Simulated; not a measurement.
Crystal: TiNi.

```
Ni Ti
1.0
     2.98807    0.00000    0.00000
     0.00000    2.98807    0.00000
     0.00000    0.00000    2.98807
Ni Ti
1 1
Direct
  0.00000 0.00000 0.00000
  0.50000 0.50000 0.50000
```

The cell comes from a database or a generator and needn't be the stable form of this composition.

Base run:

```yaml
Program: an electronic-structure code
Functional: PBEsol
Potentials_or_basis: built-in PAW
Cutoff: "420 eV (not typed: the program's choice for these potentials)"
k_mesh: 8 × 8 × 8
Occupations: fermi-dirac, width 0.05 eV
Spin: collinear spin, ferromagnetic start
Starting_moments: "[0.75, 0.75] μB"
Fixed_moment: 1.5 μB
```

Its results: pressure -0.9 GPa; site moments Ni +0.57; Ti +0.66 μB.

After a change of settings the same cell gave: pressure 3.5 GPa; site moments Ni +0.94; Ti +1.04 μB. Which change was it?
A. fixed moment from 1.5 μB to 2.5 μB; moments at the start from [0.75, 0.75] to [1.25, 1.25]
B. fixed moment from 1.5 μB to 0.5 μB; moments at the start from [0.75, 0.75] to [0.25, 0.25]
C. fixed moment from 1.5 μB to 4 μB; moments at the start from [0.75, 0.75] to [2.0, 2.0]
D. fixed moment from 1.5 μB to 1 μB; moments at the start from [0.75, 0.75] to [0.5, 0.5]

A.

Caveats: the total moment is fixed, so each spin has its own Fermi level; the PAW data sets come from PBE, with cores solved anew for the run's functional, which leaves a small shift of forces and pressure; the thresholds are loose for stress.

Time and hardware: 7 timed runs behind this (PBEsol single point; inputs of 2 atoms) took 1.2 to 1.6 s of wall time each (median 1.3 s), on 2 threads of Intel Xeon Platinum 8488C (Sapphire Rapids). Launch command: `dft run input.yaml --threads 2 --pin off --max-ram 5632MiB --backend cpu --events-out ev --progress --plain --runs-dir out`. The hosts were shared with other jobs. The program was a development build.
